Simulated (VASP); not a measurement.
Crystal: ZrO2.

```
Zr O
1.0
     3.59610    0.00000    0.00000
     0.00000    3.59610    0.00000
     0.00000    0.00000    5.17700
Zr O
2 4
Cartesian
  1.7980 1.7980 2.5885
  0.0000 0.0000 0.0000
  1.7980 0.0000 4.1261
  1.7980 0.0000 1.5376
  0.0000 1.7980 3.6394
  0.0000 1.7980 1.0509
```

```yaml
Program: VASP 6.6.1
Task: relaxation of cell and atoms
Functional: BLYP
Dispersion: D3(BJ)
Potentials_or_basis: VASP PAW PBE potentials, release 64 (Zr_sv, O)
Cutoff: 600 eV
k_mesh: 7 × 7 × 5
Occupations: fermi-dirac, width 0.05 eV
Spin: no spin polarisation
```

At the start: pressure 3.9 GPa; volume 11.16 Å³/atom.

Q: How do energy, volume and symmetry change on relaxing?

A: Over 10 steps the energy falls by 2.8 meV/atom and the volume is 11.40 Å³/atom (+2.1 %); space group P4_2/nmc (No. 137, to 0.05 Å).

The path:
| step | energy change (eV) | largest force (eV/Å) | pressure (GPa) | volume (Å³) |
| --- | --- | --- | --- | --- |
| 1 | 0.0000 | 0.0186 | 3.88 | 66.95 |
| 2 | 0.0123 | 0.1691 | -5.10 | 69.60 |
| 3 | -0.0131 | 0.0620 | -0.04 | 68.05 |
| 4 | -0.0131 | 0.0604 | 0.01 | 68.02 |
| 5 | -0.0140 | 0.0595 | 0.03 | 68.06 |
| 6 | -0.0146 | 0.0573 | 0.05 | 68.11 |
| 7 | -0.0153 | 0.0453 | 0.10 | 68.15 |
| 8 | -0.0164 | 0.0087 | 0.06 | 68.28 |
| 9 | -0.0164 | 0.0014 | 0.07 | 68.31 |
| 10 | -0.0165 | 0.0020 | -0.05 | 68.38 |

Final structure:
```
CELL_PARAMETERS angstrom
3.61410 0.00000 0.00000
0.00000 3.61410 0.00000
0.00000 0.00000 5.23493
ATOMIC_POSITIONS crystal
Zr 0.50000 0.50000 0.50000
Zr 0.00000 0.00000 0.00000
O 0.50000 0.00000 0.80118
O 0.50000 0.00000 0.30118
O 0.00000 0.50000 0.69882
O 0.00000 0.50000 0.19882
```

Caveat: the PAW data sets were made with another functional, which shifts forces and pressure a little.

Timing: the BLYP+D3(BJ) cell relaxation behind this (6 atoms in its input) took 5.6 min (wall time) on one MPI rank of Intel Xeon 6975P-C (Granite Rapids). Launch command: `mpirun -np 1 vasp_std > vasp.out`. The host was shared with other jobs, which can slow a run.
